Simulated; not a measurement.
Runs of the program on C. The structure is cubic, space group Fd-3m (No. 227). The conventional cell has a = 3.567 Å, b = 3.567 Å, c = 3.567 Å, α = 90.00°, β = 90.00°, γ = 90.00°. Around C (site symmetry -43m) lie 4 C at 1.54 Å. This isn't the form of C at room conditions, which is graphite.

```csv
task,level,potentials or basis,cell,k mesh,cutoff (eV),smearing,basis error allowed,mesh quality,gap on the mesh (eV),pressure (GPa),relaxed volume (Å³/atom)
single point,PBE,all-electron PAW datasets made for the crystal,as given,10 × 10 × 10,540,fermi-dirac 0.05 eV,-,not flagged,4.18,1.8,-
relaxation of cell and atoms,revPBE,"all-electron LAPW, scalar-relativistic",relaxed,13 × 13 × 13,-,fermi-dirac 0.05 eV,0.001 eV/atom,not flagged,4.11,0.0,(c)
Born charges and dielectric tensor,PBE,all-electron PAW datasets made for the crystal,as given,13 × 13 × 13,600,fixed,-,not flagged,(a),-,-
single point,PBEsol,"all-electron LAPW, scalar-relativistic",as given,13 × 13 × 13,449,gaussian 0.05 eV,0.001 eV/atom,not flagged,(d),-4.8,-
single point,PBE,"all-electron LAPW, scalar-relativistic",as given,5 × 5 × 5,410,fermi-dirac 0.04 eV,0.002 eV/atom,coarse,4.17,2.0,-
relaxation of cell and atoms,revPBE+D3(BJ),"all-electron LAPW, scalar-relativistic",relaxed,13 × 13 × 13,-,fermi-dirac 0.05 eV,0.001 eV/atom,not flagged,4.17,0.0,5.61
band structure,r2SCAN,"all-electron LAPW, scalar-relativistic",as given,13 × 13 × 13,449,fermi-dirac 0.05 eV,0.001 eV/atom,not flagged,(b),-2.6,-
```

Alike in all rows: no spin polarisation.

Q: Estimate the missing entries.

A: (a) 4.15; (b) 4.36; (c) 5.76; (d) 4.02.

Caveats: some runs use coarse meshes; an odd mesh through Γ misses points on the zone boundary, where band edges often lie (some runs); the program warned that the printed levels may be off, so bands, gaps and densities of states are rough (some runs).

Not every run made on this cell is shown here.

Timing: 7 timed runs behind this (inputs of 2 atoms) took 0.58 to 21 s of wall time each (median 8.5 s), on one thread of various Arm Neoverse and Intel Xeon processors. Of these: PBEsol single point, 4.8 s; PBE single point (2 runs), 0.58 to 13 s each; revPBE+D3(BJ) cell relaxation, 7.2 s; r2SCAN band structure, 8.5 s; revPBE cell relaxation, 13 s. Launch command: `dft run input.yaml --threads 1 --pin off --max-ram 3072MiB --backend cpu --events-out ev --progress --plain --runs-dir out`. The times give a sense of scale, and aren't a controlled comparison. The hosts were shared, and the program was a development build.
